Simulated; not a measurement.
Crystal: CuWO4.

```
CELL_PARAMETERS angstrom
4.69640 0.00000 0.00000
0.20748 4.86918 0.00000
0.73154 0.13478 5.78104
ATOMIC_POSITIONS crystal
W 0.98340 0.26700 0.82550
W 0.01660 0.73300 0.17450
Cu 0.50380 0.23620 0.33790
Cu 0.49620 0.76380 0.66210
O 0.21550 0.05120 0.09640
O 0.78450 0.94880 0.90360
O 0.27070 0.09560 0.61410
O 0.72930 0.90440 0.38590
O 0.77570 0.43240 0.12310
O 0.22430 0.56760 0.87690
O 0.75190 0.41710 0.64440
O 0.24810 0.58290 0.35560
```

Program: an electronic-structure code. Alike in all runs: potentials or basis all-electron LAPW, scalar-relativistic; no spin polarisation; cell as given; k mesh 6 × 6 × 5; smearing fermi-dirac 0.05 eV.

Question: Order these runs on this cell by their pressure, lowest first.
A. level PBEsol; cutoff (eV) 587; basis error allowed 0.002 eV/atom
B. level PBE; cutoff (eV) 633; basis error allowed 0.001 eV/atom
C. level LDA; cutoff (eV) 587; basis error allowed 0.002 eV/atom

Answer: C (-6.1 GPa), A (-0.1 GPa), B (7.3 GPa).

Caveats: the run has no spin polarisation.

Wall-clock times with 12 atoms in the input: PBEsol band structure, 2.1 min; LDA band structure, 2.1 min; PBE single point, 2.4 min. They ran on 8 threads of Intel Xeon 6975P-C (Granite Rapids). This isn't a like-for-like benchmark. The hosts were shared with other jobs. The program was a development build.
